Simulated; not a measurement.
**H₂O on several surfaces: where does it stick?**

Plane-wave DFT, PBE+D3(BJ), scalar-relativistic PAW potentials, cutoff 420 eV, no spin-orbit coupling; no spin polarisation. One H₂O on the relaxed slab of each surface, relaxed from 2 starts; the lowest end is kept. E_ads counts from the clean slab and the free molecule, negative is bound, no zero-point or thermal terms.

```tsv
surface	area per molecule (Å²)	slab thickness (Å)
Rh (Fm-3m)(100), top plane Rh	29	5.7
TaC (Fm-3m)(111), top plane Ta	34	6.4
HfO₂ (Fm-3m)(110), top plane HfO2	36	5.4
```

Task: Order the surfaces by binding, and say what becomes of the molecule.

Result:
```csv
surface,E_ads (eV),ends as,lowest atom over the slab (Å)
"HfO₂ (Fm-3m)(110), top plane HfO2",-1.83,H + HO,0.75
"TaC (Fm-3m)(111), top plane Ta",-0.96,one piece,2.30
"Rh (Fm-3m)(100), top plane Rh",-0.60,one piece,2.20
```

Task: What does that mean for selective growth or etching at 500 K?

Result: Where it stays in one piece the residence time is τ = 10⁻¹³ s × exp(−E_ads/k_BT): TaC (Fm-3m)(111), top plane Ta 10^-3 s, Rh (Fm-3m)(100), top plane Rh 10^-7 s. Where it came apart without a barrier in the relaxation, the energy is that of a reaction, and the way back is recombination. The spread of 1.23 eV between the strongest and the weakest surface is 29 k_BT, which favours HfO₂ (Fm-3m)(110), top plane HfO2. Selectivity in a process also hangs on barriers, coverage, defects and the groups that really cover the surface; few starts were tried, so lower ends can exist.

Spin-orbit coupling, left out, matters for the members with heavy elements. Slabs are thin, meshes coarse (errors of a tenth or two of an eV), and their faces ideal or simply closed, not reconstructed as in a reactor.

Cost: about 170 core-minutes for the runs cited, on Intel Xeon 6975P-C (Granite Rapids), Intel Xeon Platinum 8375C (Ice Lake), Intel Xeon Platinum 8488C (Sapphire Rapids) (shared hosts).